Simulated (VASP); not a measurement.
The system is LaAg.

```
La Ag
1.0
     3.76000    0.00000    0.00000
     0.00000    3.76000    0.00000
     0.00000    0.00000    3.76000
La Ag
1 1
Cartesian
  1.8800 1.8800 1.8800
  0.0000 0.0000 0.0000
```

- Program: VASP 6.6.1
- Task: single point
- Functional: LDA
- Potentials or basis: VASP PAW LDA potentials, release 64 (La, Ag)
- Cutoff: 900 eV
- k mesh: 12 × 12 × 12
- Occupations: fermi-dirac, width 0.05 eV
- Spin: no spin polarisation

On this cell: pressure -2.5 GPa; largest force zero by symmetry; band gap on the k mesh none (metal or under the smearing width).

The same run follows on a disturbed copy (grid = ENCUT=900 k=12x12x12 ISMEAR=-1 SIGMA=0.05 PREC=Accurate EDIFF=1e-08 LREAL=False ADDGRID=False LASPH=True; atoms moved at random, drawn with an rms of 0.1 Å):

```xyz
2
Lattice="3.7600 0.0000 0.0000 0.0000 3.7600 0.0000 0.0000 0.0000 3.7600" Properties=species:S:1:pos:R:3 pbc="T T T"
La    1.9514    1.8329    1.7954
Ag   -0.0210   -0.0361   -0.0719
```

Q: What does the disturbed cell give?

A: The energy (extrapolated to zero smearing) moves by +4.7 meV/atom; pressure -2.3 GPa; largest force 0.197 eV/Å; band gap on the k mesh none (metal or under the smearing width).

Forces on the atoms (eV/Å):
```
La  -0.194  0.023  0.027
Ag   0.194 -0.023 -0.027
```

Stress tensor (GPa, compression positive):
```
-2.40 -0.02 -0.03
-0.02 -2.32  0.00
-0.03  0.00 -2.32
```

Run times: of two timed runs behind this (LDA single point; inputs of 2 atoms), the shorter needed 4 min of wall time and the longer 39 min, on one MPI rank of Intel Xeon Platinum 8488C (Sapphire Rapids). Launch command: `mpirun -np 1 vasp_std > vasp.out`. The hosts were shared with other jobs, which can slow a run.
